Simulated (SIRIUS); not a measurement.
# RuN under changes of volume

One of the cells (12.123 Å³/atom); the others are scaled copies at fixed shape and fractional positions:

```xyz
2
Lattice="0.0000 2.2973 2.2973 2.2973 0.0000 2.2973 2.2973 2.2973 0.0000" Properties=species:S:1:pos:R:3 pbc="T T T"
Ru    0.0000    0.0000    0.0000
N     1.1486    1.1486    1.1486
```

The cell comes from a database or a generator and needn't be the stable form of this composition.

- Program: SIRIUS 7.10.0
- Functional: PBEsol
- Potentials or basis: PseudoDojo 0.4.1 PBEsol standard (scalar relativistic)
- Cutoff: 1152 eV
- Density cutoff: 4606 eV
- k mesh: 10 × 10 × 10
- Occupations: fermi-dirac, width 0.05 eV
- Spin: no spin polarisation

| volume (Å³/atom) | energy over the lowest point (meV/atom) | pressure (GPa) |
| --- | --- | --- |
| 11.173 | 5.04 | 6.6 |
| 11.410 | 0.00 | 0.2 |
| 11.648 | ? | ? |
| 12.123 | 35.05 | -15.1 |
| 12.361 | 60.50 | -19.2 |
| 12.599 | 91.59 | -22.7 |

Problem. What does the run at 11.648 Å³/atom give?

Solution. Energy over the lowest point 3.96 meV/atom; pressure -5.5 GPa.

Worked out: A Birch-Murnaghan fit of order 3 (a polynomial in V^(-2/3)) to the other rows has its minimum at 11.42 Å³/atom with B0 = V·E''(V) = 291 GPa and B' = 4.7. It gives 3.98 meV/atom at 11.648 Å³/atom, against the run's 3.96, and -dE/dV = -5.5 GPa, against -5.5.

Energies are extrapolated to zero smearing.

Run times: 6 timed runs behind this (PBEsol single point; inputs of 2 atoms) needed 34 to 36 s of wall time each (median 35 s), on one thread of Arm Neoverse V2. The hosts were shared with other jobs.
